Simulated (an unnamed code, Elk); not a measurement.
# LiPb: Kohn–Sham core eigenvalues

```
Li Pb
1.0
     3.52200    0.00000    0.00000
     0.00000    3.52200    0.00000
     0.00000    0.00000    3.52200
Li Pb
1 1
Direct
  0.50000 0.50000 0.50000
  0.00000 0.00000 0.00000
```

Atoms are numbered in the order listed.

The conventional cell has a = 3.522 Å, b = 3.522 Å, c = 3.522 Å, α = 90.00°, β = 90.00°, γ = 90.00°. Li (atom 1) has 8 Pb at 3.05 Å as nearest neighbours. Pb (atom 2) has 8 Li at 3.05 Å as nearest neighbours.

The cell is COD entry 1522614, as deposited and not checked against the literature; nothing was relaxed. It is an old determination, and later ones may differ.

Level of theory: DFT, PBE, all-electron APW+lo, Dirac cores, scalar-relativistic bands in Elk 11.2.3 with local patches.

Settings: a Γ-centred 8×8×8 k mesh, Fermi–Dirac smearing of 0.0816 eV, R·Kmax = 8 on the mean sphere radius, lmax = 10, no spin polarisation; the unnamed code's LAPW agrees with Elk's plain run of this crystal in finding no gap (where the two part, Elk's levels and gaps are left out).

Levels are Kohn–Sham eigenvalues in eV below the Fermi level. Cores are solved by the Dirac equation on point nuclei, without Breit or QED terms; the bands are scalar-relativistic. These are initial-state values: measured binding energies are usually larger (except deep s levels of the heaviest atoms), while splittings and shifts carry over better.

Problem. List the core levels of Pb2.

Solution. 1s 87977.4, 2s 15718.0, 2p1/2 15092.1, 2p3/2 12902.1, 3s 3769.2, 3p1/2 3487.3, 3p3/2 2998.6, 3d3/2 2536.2, 3d5/2 2432.2, 4s 849.85, 4p1/2 727.88, 4p3/2 608.27, 4d3/2 409.89, 4d5/2 387.57, 4f5/2 130.79, 4f7/2 125.76, 5s 139.24, 5p1/2 97.66, 5p3/2 75.32.

Problem. What are the spin–orbit splittings of the core shells of Pb2?

Solution. 2p 2190.0 eV, 3p 488.7 eV, 3d 104.0 eV, 4p 119.6 eV, 4d 22.3 eV, 4f 5.0 eV, 5p 22.3 eV.

Shifts from these values (positive: deeper below the Fermi level) under changes of the run:

```tsv
change	Pb2 1s (eV)	Pb2 5p3/2 (eV)
volume scaled by 1.04	-0.01	-0.02
volume scaled by 1.02	-0.01	-0.01
volume scaled by 0.98	+0.01	+0.02
volume scaled by 0.96	+0.02	+0.03
functional LDA	?	?
```

Problem. Fill in "Pb2 5p3/2 (eV)" for the row "functional LDA".

Solution. -0.15.

Problem. What belongs in the row "functional LDA", column "Pb2 1s (eV)"?

Solution. -69.18.

Wall times with 2 atoms in the input: unnamed code, 16 s, on one thread of Intel Xeon Platinum 8488C (Sapphire Rapids) or Intel Xeon Platinum 8559C (Emerald Rapids), where recorded. The times give a sense of scale. Some hosts were shared with other jobs. The unnamed code was a development build.
